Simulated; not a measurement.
Cd2SeS: equation of state with PBEsol

The system is Cd2SeS.

```
Cd Se S
1.0
     4.29765    0.00000    0.00000
    -2.14883    3.72188    0.00000
     0.00000    0.00000    7.00787
Cd Se S
2 1 1
Direct
  0.33333 0.66667 0.00964
  0.00000 0.00000 0.49023
  0.33333 0.66667 0.62575
  0.00000 0.00000 0.12238
```

The cell comes from a database or a generator and needn't be the stable form of this composition.

* Program: an electronic-structure code
* Task: equation of state
* Functional: PBEsol
* Potentials or basis: all-electron LAPW, scalar-relativistic
* Basis error allowed: 0.001 eV/atom
* k mesh: 7 × 7 × 4
* Occupations: fermi-dirac, width 0.05 eV
* Spin: no spin polarisation

```
Equilibrium volume                        : 26.39 Å³/atom (rough: see the caveat)
Bulk modulus at fixed shape and positions : 56 GPa (rough)
```

Energy against volume, from the lowest point:
```tsv
volume (Å³/atom)	energy (meV/atom)
26.342	0.00
26.902	1.64
27.463	7.04
28.023	15.77
28.584	27.46
29.144	41.77
29.705	58.38
```

All runs of the series together: 4.3 min on 2 threads of Arm Neoverse V2, on a shared host.

Caveat: the minimum lies near or beyond the end of the volumes run; the cell was scaled at fixed shape and fractional positions, which overstates the stiffness of a crystal with free parameters, most of all of layers and chains.
